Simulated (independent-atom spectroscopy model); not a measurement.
## InAgSe₂: calculated X-ray and electron spectroscopy data

Density 5.841 g/cm³ (from a cell in the Crystallography Open Database); formula mass 381 g/mol; mass fractions In 30.2 %, Ag 28.3 %, Se 41.5 %.

**Photoelectron survey.** Simulated without chemical shifts from Dirac-Slater cross sections, dipole angular factors and TPP-2M paths; analyser transmission is flat. The TPP-2M gap parameter is set to 0, which shortens the paths if the solid is an insulator. At this photon energy non-dipole terms are ignored and TPP-2M is extrapolated. Listed are full shells bound by more than 14 eV, with kinetic energy above 150 eV and area above 1 % of the strongest (a doublet is listed only if both partners pass the cuts on binding and kinetic energy, and then whole if its stronger partner passes 1 %); Auger lines and the 2s levels of N, O and F are left out, and shallow levels are bands in real solids.

Conditions: photon energy 5414.7 eV, 90° between source and analyser.

```tsv
binding energy (eV)	assignment	relative intensity
16.9	In 4d5/2	1.5
17.7	In 4d3/2	1.1
54.6	Se 3d5/2	1.3
55.5	Se 3d3/2	0.92
58.3	Ag 4p3/2	4.9
63.7	Ag 4p1/2	2.7
73.5	In 4p	9.6
97.0	Ag 4s	4.1
122.9	In 4s	4.8
160.7	Se 3p3/2	13.0
166.5	Se 3p1/2	7.0
229.6	Se 3s	15.8
368.3	Ag 3d5/2	8.5
374.0	Ag 3d3/2	6.1
443.9	In 3d5/2	11.2
451.4	In 3d3/2	8.0
573.0	Ag 3p3/2	28.1
603.8	Ag 3p1/2	15.4
665.3	In 3p3/2	32.9
703.2	In 3p1/2	18.0
719.0	Ag 3s	19.1
827.2	In 3s	21.0
1433.9	Se 2p3/2	80.6
1474.3	Se 2p1/2	43.3
1652.0	Se 2s	75.6
3351.0	Ag 2p3/2	99.7
3524.0	Ag 2p1/2	51.3
3730.0	In 2p3/2	100.0
3806.0	Ag 2s	38.6
3938.0	In 2p1/2	49.8
4238.0	In 2s	32.6
```

**Core-loss edges.** Calculated core-loss signals from Born partial cross sections, each subshell integrated from its own tabulated edge; fine structure, white lines and giant resonances are missing. Listed are K, p, d and f edges from 35 to 3200 eV; where a pair is split by more than 0.35 of the window only the lower edge is given, and overlap of windows is ignored.

Conditions: 300 keV beam, collection semi-angle 10 mrad, window 200 eV.

```
edge (eV)  assignment  relative intensity  cross section (b)
       55     Se M4,5               100.0             180000
       58     Ag N2,3                13.3              47900
       74     In N2,3                 7.9              28400
      161     Se M2,3                 7.2              12900
      368     Ag M4,5                 6.1              21800
      444     In M4,5                 5.0              17900
      573     Ag M2,3                0.67               2400
      665     In M2,3                0.50               1820
     1434     Se L2,3                0.40                716
```

**X-ray optical constants.** Calculated from Henke scattering factors for independent atoms, n = 1 − δ + iβ; rough below about 100 eV and near edges. The attenuation length counts photoabsorption alone, and no critical angle is given where β exceeds 0.3 δ.

```
hν (eV)          δ          β  attenuation length (μm)  critical angle (°)
  91.84  3.709e-02  3.738e-02                   0.0287                   –
   98.8  3.718e-02  2.800e-02                   0.0357                   –
    405  2.361e-03  1.645e-03                    0.148                   –
  524.9  1.778e-03  1.614e-03                    0.116                   –
    594  1.663e-03  1.229e-03                    0.135                   –
  929.7  9.258e-04  3.891e-04                    0.273                   –
 1253.6  5.181e-04  1.465e-04                    0.537                1.84
 2984.3  1.062e-04  1.550e-05                     2.13               0.835
 4510.8  4.904e-05  9.410e-06                     2.32               0.567
 8047.8  1.601e-05  1.140e-06                     10.8               0.324
```

The total electron density is 1.52 per Å³.

**Electron mean free paths.** Computed with TPP-2M (inelastic) and free-atom Dirac partial waves (elastic, transport); the effective attenuation length for overlayers is L = λ(1 − 0.738 ω) with albedo ω = λ/(λ + λ_tr). The TPP-2M gap parameter is set to 0, which shortens the paths if the solid is an insulator. Both formulas are extrapolated above 2 keV.

TPP-2M valence count per formula unit: 26; free-electron plasmon energy 18.2 eV.

```
energy (eV)  inelastic λ (nm)  elastic (nm)  transport (nm)  albedo  attenuation length (nm)
        322             0.916         0.733            2.03   0.311                    0.706
       1000              2.04          1.27            5.89   0.257                     1.65
       1400              2.65          1.52            8.90   0.229                     2.20
       2000              3.51          1.83            14.1   0.199                     2.99
       3000              4.86          2.30            24.6   0.165                     4.27
       5000              7.40          3.10            51.5   0.126                     6.71
       6300              8.97          3.59            73.1   0.109                     8.25
       8000              11.0          4.18             105   0.094                     10.2
```
